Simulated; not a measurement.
Free-standing chains of the atoms of Ru, named by their start (strip: triangular double chain, ladder: square double chain); atoms and period are relaxed, and energies count from relaxed bulk Ru (P6_3/mmc, 13.32 Å³/atom, gap on the mesh 0.00 eV).

These are results of DFT PBEsol, scalar-relativistic, plane waves, PAW, not measurements.

Settings: cutoff 420 eV, Γ-centred mesh 1×1×26 on the computed 2-atom cell, Gaussian smearing of 0.05 eV; collinear spin from starting moments 1.5 1.5 μB.

Start (strip chain):

```yaml
crystal:
  lattice:
    - [11.10000, 0.00000, 0.00000]
    - [0.00000, 9.30000, 0.00000]
    - [0.00000, 0.00000, 2.51156]
  atoms:
    - { symbol: Ru, position: [0.40394, 0.50000, 0.00000] }
    - { symbol: Ru, position: [0.59606, 0.50000, 0.50000] }
```

Task: Relax it.

Result: The free energy falls by 38 meV/atom.

- excess energy (eV per host atom): 3.643
- period (Å): 2.425
- gap on the mesh (eV): 0
- size of the moment (μB per cell): 2.77

Relaxed structure:
```
CELL_PARAMETERS angstrom
11.10000 0.00000 0.00000
0.00000 9.30000 0.00000
0.00000 0.00000 2.42542
ATOMIC_POSITIONS crystal
Ru 0.40523 0.50000 0.00000
Ru 0.59477 0.50000 0.50000
```

Each run keeps its start's symmetry and one magnetic start, so lower states can exist.

The run took 100 s on 2 threads of Intel(R) Xeon(R) Processor @ 2.50GHz (Skylake/Cascade Lake) (shared host), peak memory 0.6 GiB.